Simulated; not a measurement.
**What moves the field gradients of LuPO₄?**

Cell of run 1: a COD entry (listed for 773 K), taken as it stands.

```cif
data_LuPO4
_symmetry_space_group_name_H-M 'I4_1/amd:1'
_symmetry_Int_Tables_number 141
_cell_length_a 6.8090
_cell_length_b 6.8090
_cell_length_c 5.9768
_cell_angle_alpha 90.000
_cell_angle_beta 90.000
_cell_angle_gamma 90.000
loop_
_atom_site_label
_atom_site_type_symbol
_atom_site_symmetry_multiplicity
_atom_site_Wyckoff_symbol
_atom_site_fract_x
_atom_site_fract_y
_atom_site_fract_z
Lu Lu 4 a 0.0000 0.5000 0.2500
P P 4 b 0.0000 0.0000 0.5000
O O 16 h 0.0000 0.1785 0.3443
```

One atom of each set is listed; the run and its k-mesh use a cell of 12 atoms with edges of 5.67, 5.67, 5.67 Å.

Relaxed positions (PBE, cell held):

Lu (0.0000, 0.5000, 0.2500)
P (0.0000, 0.0000, 0.5000)
O (0.0000, 0.1773, 0.3372)

All runs are DFT with the program (plane waves and PAW, scalar-relativistic unless spin–orbit coupling is named, Γ-centred meshes, Fermi–Dirac smearing where given) in this cell.

Run 1: PBE, atoms as given; 420 eV, 5×5×5 k-points, smearing 0.02 eV.
Run 2: PBE, atoms relaxed; 420 eV, 5×5×5 k-points, smearing 0.02 eV.
Run 3: r2SCAN, at the relaxed atoms; 500 eV, 5×5×5 k-points, smearing 0.02 eV.
Run 4: PBEsol, at the relaxed atoms; 420 eV, 5×5×5 k-points, smearing 0.02 eV.
Run 5: PBE, at the relaxed atoms; 350 eV, 5×5×5 k-points, smearing 0.02 eV; this cutoff lies below the one recommended for these PAW files.

| run | Lu V_zz (η) | P V_zz (η) | O V_zz (η) |
| --- | --- | --- | --- |
| 1 | -0.24 (0.00) | -0.12 (0.00) | 8.76 (0.32) |
| 2 | -3.33 (0.00) | -0.62 (0.00) | 9.29 (0.21) |
| 3 | -2.71 (0.00) | -0.81 (0.00) | 9.46 (0.18) |
| 4 | ? | ? | ? |
| 5 | -3.55 (0.00) | -0.63 (0.00) | 9.17 (0.22) |

V_zz in 10²¹ V/m².

Question: Estimate the row of run 4.

Answer: Lu: -2.89 (0.00); P: -0.62 (0.00); O: 9.04 (0.22). It lies nearest to run 3, from whose tensors on these sites it differs by 0.42 at most (largest principal value of the difference, on O). Taken one at a time, the positions of the atoms (as given or relaxed) move the tensors on these sites by up to 3.09 (largest principal value of the change, on Lu), the functional (between the two that differ most) by 0.62 (Lu), the cutoff by 0.22 (Lu).

Without spin–orbit coupling the gradients at and beside Lu can be off by some per cent, at some sites by more. In runs 1, 3 the atoms aren't at the calculated equilibrium (largest force 1.1, 0.50 eV/Å). The cell isn't the equilibrium one in run 1 (calculated pressure 6 GPa), and the entry's cell may itself be off.

Time and hardware: 5 timed runs behind this (inputs of 12 atoms) took 14 to 71 s of wall time each (median 21 s), on one thread of Arm Neoverse V1. Launch command: `dft run input.yaml --threads 1 --pin off --max-ram 2560MiB --backend cpu --events-out ev --progress --plain --runs-dir out`. The hosts were shared, and the program was a development build.
